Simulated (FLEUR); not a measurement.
# Al2Pd (Fm-3m) in FLEUR: further runs

The runs below take Al2Pd through band structure, equation of state, with LDA.

All numbers are computed with FLEUR MaX-R8.1 (later development tree); they aren't measurements. Logs are shortened: lines on timing, memory, paths and dates and some standing lists are left out, and cuts for length are marked.

### 1 The crystal as given

The structure is cubic, space group Fm-3m (No. 225). The conventional cell has a = 5.899 Å, b = 5.899 Å, c = 5.899 Å, α = 90.00°, β = 90.00°, γ = 90.00°. Pd (site symmetry m-3m) is surrounded by 8 Al at 2.55 Å. Around Al (site symmetry -43m) lie 4 Pd at 2.55 Å.

The cell comes from a database or a generator and needn't be the stable form of this composition.

### 2 Band structure, LDA

File inp.xml:

```xml
<?xml version="1.0" encoding="UTF-8" standalone="no"?>
<fleurInput fleurInputVersion="0.39">
   <comment>
      Al2Pd                                                                                               
   </comment>
   <calculationSetup>
      <cutoffs Kmax="5.1" Gmax="15.8" GmaxXC="15.8" numbands="0"/>
      <scfLoop itmax="60" minDistance="0.00001" maxIterBroyd="15" imix="Anderson" alpha="0.05" precondParam="0.0" spinf="2.0" sdNocoIR="T"/>
      <coreElectrons ctail="T" frcor="F" kcrel="0" coretail_lmax="0"/>
      <xcFunctional name="vwn" relativisticCorrections="F"/>
      <magnetism jspins="1"/>
      <soc l_soc="F" theta="0.0" phi="0.0" spav="F"/>
      <expertModes spex="0" secvar="F"/>
      <geometryOptimization l_f="F" forcealpha="1.0" forcemix="BFGS" epsdisp="0.00001" epsforce="0.00001"/>
      <ldaU l_linMix="F" mixParam="0.05" spinf="1.0"/>
   </calculationSetup>
   <cell>
      <bzIntegration valenceElectrons="40.0" mode="hist" fermiSmearingEnergy="0.00183747">
         <kPointListSelection listName="default-1"/>
         <!-- k-points included here -->
         <xi:include xmlns:xi="http://www.w3.org/2001/XInclude" href="kpts.xml"> </xi:include>
      </bzIntegration>
      <!-- symmetry operations included here -->
      <xi:include xmlns:xi="http://www.w3.org/2001/XInclude" href="sym.xml"> </xi:include>
      <bulkLattice scale="1.0">
         <bravaisMatrix>
[... 33 lines left out ...]
         <energyParameters s="3" p="3" d="3" f="4"/>
         <lo type="SCLO" l="0" n="2" eDeriv="0"/>
         <lo type="SCLO" l="1" n="2" eDeriv="0"/>
         <lo type="SCLO" l="2" n="3" eDeriv="2"/>
         <lo type="SCLO" l="3" n="4" eDeriv="2"/>
      </species>
   </atomSpecies>
   <atomGroups>
      <atomGroup species="Palladium (Pd)">
         <relPos label="                   1">.0000000000 .0000000000 .0000000000</relPos>
         <force calculate="T" relaxXYZ="TTT"/>
      </atomGroup>
      <atomGroup species="Aluminum (Al)">
         <relPos label="                   2">-1.000/4.000 -1.000/4.000 -1.000/4.000</relPos>
         <relPos label="                   3">1.000/4.000 1.000/4.000 1.000/4.000</relPos>
         <force calculate="T" relaxXYZ="TTT"/>
      </atomGroup>
   </atomGroups>
   <output dos="F" band="F" slice="F">
      <checks vchk="F" cdinf="F"/>
      <bandDOS minEnergy="-.5*Htr" maxEnergy="0.5*Htr" sigma="0.015" storeEVData="T"/>
      <vacuumDOS vacdos="F" integ="F" star="F" nstars="0" locx1="0.0" locy1="0.0" locx2="0.0" locy2="0.0" nstm="0" tworkf="0.0"/>
      <unfoldingBand unfoldBand="F" supercellX="1" supercellY="1" supercellZ="1"/>
      <plotting iplot="0" polar="F">
         <plot TwoD="T" vec1="  1.0  0.0  0.0" vec2="  0.0  1.0  0.0" vec3="  0.0  0.0  1.0" zero="  0.0  0.0  0.0" file="plot"/>
      </plotting>
      <chargeDensitySlicing numkpt="0" minEigenval="0.0" maxEigenval="0.0" nnne="0" pallst="F"/>
      <specialOutput eonly="F"/>
      <moessbauerParams electricFieldGradient="T" isomerShift="T" coreHyperfine="T" valenceHyperfine="T"/>
      <magneticCircularDichroism mcd="F" energyLo="-10.0" energyUp="0.0"/>
   </output>
  <!-- We include the file relax.xml here to enable relaxations (see documentation) -->
  <xi:include xmlns:xi="http://www.w3.org/2001/XInclude" href="relax.xml"> <xi:fallback/> </xi:include>
</fleurInput>
```

File crystal.txt:

```
Al2Pd
&input cartesian=F /
0.0000000000  2.9495355677  2.9495355677
2.9495355677  0.0000000000  2.9495355677
2.9495355677  2.9495355677  0.0000000000
1.8897261246
1.0 1.0 1.0

3
46 0.0000000000  0.0000000000  0.0000000000
13 0.7500000000  0.7500000000  0.7500000000
13 0.2500000000  0.2500000000  0.2500000000

&kpt div1=8 div2=8 div3=8 gamma=T /
```

File inp.xml (bands):

```
<?xml version="1.0" encoding="UTF-8" standalone="no"?>
<fleurInput fleurInputVersion="0.39">
   <comment>
      Al2Pd                                                                                               
   </comment>
   <calculationSetup>
      <cutoffs Kmax="5.1" Gmax="15.8" GmaxXC="15.8" numbands="0"/>
      <scfLoop itmax="60" minDistance="0.00001" maxIterBroyd="15" imix="Anderson" alpha="0.05" precondParam="0.0" spinf="2.0" sdNocoIR="T"/>
      <coreElectrons ctail="T" frcor="F" kcrel="0" coretail_lmax="0"/>
      <xcFunctional name="vwn" relativisticCorrections="F"/>
      <magnetism jspins="1"/>
      <soc l_soc="F" theta="0.0" phi="0.0" spav="F"/>
      <expertModes spex="0" secvar="F"/>
      <geometryOptimization l_f="F" forcealpha="1.0" forcemix="BFGS" epsdisp="0.00001" epsforce="0.00001"/>
      <ldaU l_linMix="F" mixParam="0.05" spinf="1.0"/>
   </calculationSetup>
   <cell>
      <bzIntegration valenceElectrons="40.0" mode="hist" fermiSmearingEnergy="0.00183747">
         <kPointListSelection listName="path-1"/>
         <!-- k-points included here -->
         <xi:include xmlns:xi="http://www.w3.org/2001/XInclude" href="kpts.xml"> </xi:include>
      </bzIntegration>
      <!-- symmetry operations included here -->
      <xi:include xmlns:xi="http://www.w3.org/2001/XInclude" href="sym.xml"> </xi:include>
      <bulkLattice scale="1.0">
         <bravaisMatrix>
[... 32 lines left out ...]
         </electronConfig>
         <energyParameters s="3" p="3" d="3" f="4"/>
         <lo type="SCLO" l="0" n="2" eDeriv="0"/>
         <lo type="SCLO" l="1" n="2" eDeriv="0"/>
         <lo type="SCLO" l="2" n="3" eDeriv="2"/>
         <lo type="SCLO" l="3" n="4" eDeriv="2"/>
      </species>
   </atomSpecies>
   <atomGroups>
      <atomGroup species="Palladium (Pd)">
         <relPos label="                   1">.0000000000 .0000000000 .0000000000</relPos>
         <force calculate="T" relaxXYZ="TTT"/>
      </atomGroup>
      <atomGroup species="Aluminum (Al)">
         <relPos label="                   2">-1.000/4.000 -1.000/4.000 -1.000/4.000</relPos>
         <relPos label="                   3">1.000/4.000 1.000/4.000 1.000/4.000</relPos>
         <force calculate="T" relaxXYZ="TTT"/>
      </atomGroup>
   </atomGroups>
   <output dos="F" band="T" slice="F">
      <checks vchk="F" cdinf="F"/>
      <bandDOS minEnergy="-.5*Htr" maxEnergy="0.5*Htr" sigma="0.015" storeEVData="T"/>
      <vacuumDOS vacdos="F" integ="F" star="F" nstars="0" locx1="0.0" locy1="0.0" locx2="0.0" locy2="0.0" nstm="0" tworkf="0.0"/>
      <unfoldingBand unfoldBand="F" supercellX="1" supercellY="1" supercellZ="1"/>
      <plotting iplot="0" polar="F">
         <plot TwoD="T" vec1="  1.0  0.0  0.0" vec2="  0.0  1.0  0.0" vec3="  0.0  0.0  1.0" zero="  0.0  0.0  0.0" file="plot"/>
      </plotting>
      <chargeDensitySlicing numkpt="0" minEigenval="0.0" maxEigenval="0.0" nnne="0" pallst="F"/>
      <specialOutput eonly="F"/>
      <moessbauerParams electricFieldGradient="T" isomerShift="T" coreHyperfine="T" valenceHyperfine="T"/>
      <magneticCircularDichroism mcd="F" energyLo="-10.0" energyUp="0.0"/>
   </output>
  <!-- We include the file relax.xml here to enable relaxations (see documentation) -->
  <xi:include xmlns:xi="http://www.w3.org/2001/XInclude" href="relax.xml"> <xi:fallback/> </xi:include>
</fleurInput>
```

Potentials or basis: all-electron, FLAPW.

Command:

```console
$ inpgen -f crystal.txt -profile fastHighL
$ # inp.xml edited to the form shown
$ fleur_MPI
$ fleur_MPI   # second run, on inp.xml (bands)
```

The log of the run:

```text
Welcome to FLEUR        (www.flapw.de)
      MaX-Release 8.1          (www.max-centre.eu)

 ========== k-point set info ==========
 Selected k-point list: default-1
 k-point list type: mesh
 8 x 8 x 8
 Number of k points: 29

 ------------Calculation Setup---------------------------
 Number of MPI-tasks      :            1
 Number of PE/node        :            1
 Number of OMP-threads    :            1
 Most efficient MPI parallelization for:
           1          29
 Additional eigenvalue parallelization possible
 Number of basis functions:          890
 Approximate size of matrices (H+S) per k-point:         0.012 GB
 --------------------------------------------------------
 Iteration:     1   Distance:      10.80647112 me/bohr^3
 Iteration:     2   Distance:       8.96122101 me/bohr^3
 Iteration:     3   Distance:       4.14524773 me/bohr^3
 Iteration:     4   Distance:       2.35332671 me/bohr^3
 Iteration:     5   Distance:       1.18152721 me/bohr^3
 Iteration:     6   Distance:       0.26271875 me/bohr^3
 Iteration:     7   Distance:       0.31366580 me/bohr^3
 Iteration:     8   Distance:       0.02609091 me/bohr^3
 Iteration:     9   Distance:       0.01359845 me/bohr^3
 Iteration:    10   Distance:       0.00774545 me/bohr^3
 Iteration:    11   Distance:       0.00074066 me/bohr^3
 Iteration:    12   Distance:       0.00093356 me/bohr^3
 Iteration:    13   Distance:       0.00005610 me/bohr^3
 Iteration:    14   Distance:       0.00004229 me/bohr^3
 Iteration:    15   Distance:       0.00000469 me/bohr^3

 ********************************************************************
 Run finished successfully
 Stop message:
   all done
 ********************************************************************
```

output (bands):

```text
Welcome to FLEUR        (www.flapw.de)
      MaX-Release 8.1          (www.max-centre.eu)

 ========== k-point set info ==========
 Selected k-point list: path-1
 k-point list type: path
 Number of k points: 60

 ------------Calculation Setup---------------------------
 Number of MPI-tasks      :            1
 Number of PE/node        :            1
 Number of OMP-threads    :            1
 Most efficient MPI parallelization for:
           1           2           3           4           5           6          10          12          15          20          30          60
 Additional eigenvalue parallelization possible
 Number of basis functions:          896
 Approximate size of matrices (H+S) per k-point:         0.012 GB
 --------------------------------------------------------
 Fermi energy correction for metals:
 Fermi energy in bands.* files may not be consistent with last density.
 Please correct it manually (e.g. in band.gnu file).

 Note: Band structure data (together with different weights) is also stored in the banddos.hdf file.
       A convenient way of extracting and plotting the data from that file is by making use of the

 ********************************************************************
 Run finished successfully
 Stop message:
   Charge density postprocessing done.
 ********************************************************************
```

out.xml (last iteration):

```text
<iteration numberForCurrentRun="   15" overallNumber="   15">
         <energyParameters units="Htr">
            <atomicEP atomType="1" spin="1" branch="5s" branchLowest="-2.82" branchHighest="1.49" value="0.1347593484"/>
            <atomicEP atomType="1" spin="1" branch="5p" branchLowest="-1.55" branchHighest="2.12" value="0.2710461761"/>
            <atomicEP atomType="1" spin="1" branch="4d" branchLowest="-11.67" branchHighest="0.33" value="0.1635703890"/>
            <atomicEP atomType="1" spin="1" branch="4f" branchLowest="-9.99" branchHighest="2.20" value="0.5686947062"/>
            <loAtomicEP atomType="1" spin="1" branch="4s" branchLowest="-23.02" branchHighest="-2.82" value="-2.8274390661"/>
            <loAtomicEP atomType="1" spin="1" branch="4p" branchLowest="-18.64" branchHighest="-1.55" value="-1.5750684353"/>
            <loAtomicEP atomType="1" spin="1" branch="4p" branchLowest="-18.64" branchHighest="-1.55" value="-1.5750684353"/>
            <loAtomicEP atomType="1" spin="1" branch="4d" branchLowest="-11.67" branchHighest="0.33" value="0.1584276414"/>
            <loAtomicEP atomType="1" spin="1" branch="4f" branchLowest="-9.99" branchHighest="2.20" value="0.5686972510"/>
            <atomicEP atomType="2" spin="1" branch="3s" branchLowest="-3.45" branchHighest="2.25" value="-0.0102915457"/>
            <atomicEP atomType="2" spin="1" branch="3p" branchLowest="-2.05" branchHighest="2.65" value="0.1304143360"/>
            <atomicEP atomType="2" spin="1" branch="3d" branchLowest="-9.99" branchHighest="2.69" value="0.2984514320"/>
            <atomicEP atomType="2" spin="1" branch="4f" branchLowest="-9.99" branchHighest="5.30" value="0.4624780535"/>
            <loAtomicEP atomType="2" spin="1" branch="2s" branchLowest="-54.78" branchHighest="-3.45" value="-3.4591607598"/>
            <loAtomicEP atomType="2" spin="1" branch="2p" branchLowest="-9.99" branchHighest="-2.05" value="-2.0703072872"/>
            <loAtomicEP atomType="2" spin="1" branch="3d" branchLowest="-9.99" branchHighest="2.69" value="0.2984519863"/>
            <loAtomicEP atomType="2" spin="1" branch="4f" branchLowest="-9.99" branchHighest="5.30" value="0.4624806500"/>
         </energyParameters>
         <eigenvalues>
            <eigenvaluesAt spin="1" ikpt="1" k_x="0.00000000" k_y="0.00000000" k_z="0.00000000">
                      -3.4591168512       -3.4590536316       -2.8274459979       -2.0701698050       -2.0701698050
                      -2.0701698050       -2.0699267908       -2.0699267908       -2.0699267908       -1.5706548970
                      -1.5706548970       -1.5706548970       -0.0504288931        0.1234528726        0.1234528726
                       0.1234528726        0.1647106414        0.1647106414        0.4123517816        0.4494965905
                       0.4494965905        0.4494965905        0.4683513622        0.4683513622        0.4683513622
                       0.5395312985        0.5395312985        0.5395312985        0.6238925527        0.6238925527
                       0.6383733225
            </eigenvaluesAt>
            <eigenvaluesAt spin="1" ikpt="2" k_x="0.00000000" k_y="0.00000000" k_z="0.12500000">
                      -3.4591146671       -3.4590561631       -2.8274459802       -2.0701635557       -2.0701616674
[... 47 lines left out ...]
         </coreStates>
         <coreStates atomType="     2" atomicNumber=" 13" spin="1" kinEnergy="    158.1873099466" eigValSum="   -109.5675517229" lostElectrons=" 0.000000">
            <state n="1" l="0" j="0.5" energy="-54.7837758614" weight="1.0000000000"/>
         </coreStates>
         <allElectronCharges>
            <spinDependentCharge spin="1" total="72.0000000" interstitial="5.1386883" mtSpheres="66.8613117"/>
            <totalCharge value="71.9999999991"/>
         </allElectronCharges>
         <moessbauerParams unitsHFF="kG" unitsIS="e/bohr^3" unitsEFG="Htr/bohr^2">
            <coreIsomerShift atomType="1" isTotal="133745.90351">
               <shell n="1" l="0" isomerShift="117584.10762"/>
               <shell n="2" l="0" isomerShift="13349.09943"/>
               <shell n="2" l="1" isomerShift="266.02375"/>
               <shell n="3" l="0" isomerShift="2493.50594"/>
               <shell n="3" l="1" isomerShift="53.16677"/>
               <shell n="3" l="2" isomerShift="0.00001"/>
            </coreIsomerShift>
            <coreIsomerShift atomType="2" isTotal="1388.84265">
               <shell n="1" l="0" isomerShift="1388.84265"/>
            </coreIsomerShift>
            <isomerShift atomType="1" nucleusRadius="0.0001119" averageDensity="134241.68500"/>
            <isomerShift atomType="2" nucleusRadius="0.0000708" averageDensity="1487.18699"/>
            <electricFieldGradient atomType="1" VXX="0.00000" VYY="0.00000" VZZ="0.00000" asymParam="0.00000">
            </electricFieldGradient>
            <electricFieldGradient atomType="2" VXX="0.00000" VYY="0.00000" VZZ="0.00000" asymParam="0.00000">
            </electricFieldGradient>
         </moessbauerParams>
         <totalEnergy                                    value="    -5526.2778254655" units="Htr">
            <sumOfEigenvalues                            value="    -3271.4409995379">
               <coreElectrons value="-3220.1035667497"/>
               <valenceElectrons value="-51.3374327882"/>
            </sumOfEigenvalues>
            <densityCoulombPotentialIntegral value="-8788.7807836131"/>
            <densityEffectivePotentialIntegral value="-9020.4423728259"/>
            <chargeDenXCDenIntegral value="-174.8688401469"/>
            <FockExchangeEnergyValence value="0.0000000000"/>
            <FockExchangeEnergyCore value="0.0000000000"/>
            <atomTypeDependentContributions atomType="1">
               <electronNucleiInteractionDifferentMTs value="6108.1017479923"/>
               <MadelungTerm value="-12.4695473319"/>
            </atomTypeDependentContributions>
            <atomTypeDependentContributions atomType="2">
               <electronNucleiInteractionDifferentMTs value="569.4002502090"/>
               <MadelungTerm value="-16.0484212669"/>
            </atomTypeDependentContributions>
            <tkbTimesEntropy value="0.0004296199"/>
            <freeEnergy value="-5526.2782550855"/>
            <extrapolationTo0K value="-5526.2780402755"/>
         </totalEnergy>
         <densityConvergence units="me/bohr^3">
            <chargeDensity spin="1" distance="0.0000046867"/>
         </densityConvergence>
      </iteration>
```

It took 2 min on 1 thread of Arm Neoverse V2, shared host; peak memory 0.09 GiB.

What came out:

* Free energy: -150377.6921 eV
* Band gap along the path: none (metal or under the smearing width)
* Valence electrons inside the program's atomic spheres: Pd 17.34; Al 8.76 (radii Pd 2.55, Al 1.92 bohr)

Levels at the corners of the path, in eV from the Fermi level:
```tsv
point	band 18	band 19	band 20	band 21	band 22	band 23
Γ	-3.72	3.01	4.03	4.03	4.03	4.54
X	-3.35	-2.82	-1.43	-1.43	2.13	3.15
W	-3.12	-2.87	-2.87	-1.17	4.80	4.80
K	-3.67	-3.19	-2.10	-0.57	2.67	5.39
Γ	-3.72	3.01	4.03	4.03	4.03	4.54
L	-3.57	-3.39	1.21	1.21	3.86	4.40
U	-3.67	-3.19	-2.10	-0.57	2.67	5.39
W	-3.12	-2.87	-2.87	-1.17	4.80	4.80
L	-3.57	-3.39	1.21	1.21	3.86	4.40
K	-3.67	-3.19	-2.10	-0.57	2.67	5.39
U	-3.67	-3.19	-2.10	-0.57	2.67	5.39
X	-3.35	-2.82	-1.43	-1.43	2.13	3.15
```

Core levels (eV from the Fermi level):
```tsv
atom	levels
1 Pd	1s1/2 -24122.2, 2s1/2 -3522.2, 2p1/2 -3269.1, 2p3/2 -3109.9, 3s1/2 -634.6, 3p1/2 -534.6, 3p3/2 -506.9, 3d3/2 -329.1, 3d5/2 -323.6
2 Al	1s1/2 -1498.9
3 Al	1s1/2 -1498.9
```

[end of part 1 of 2]
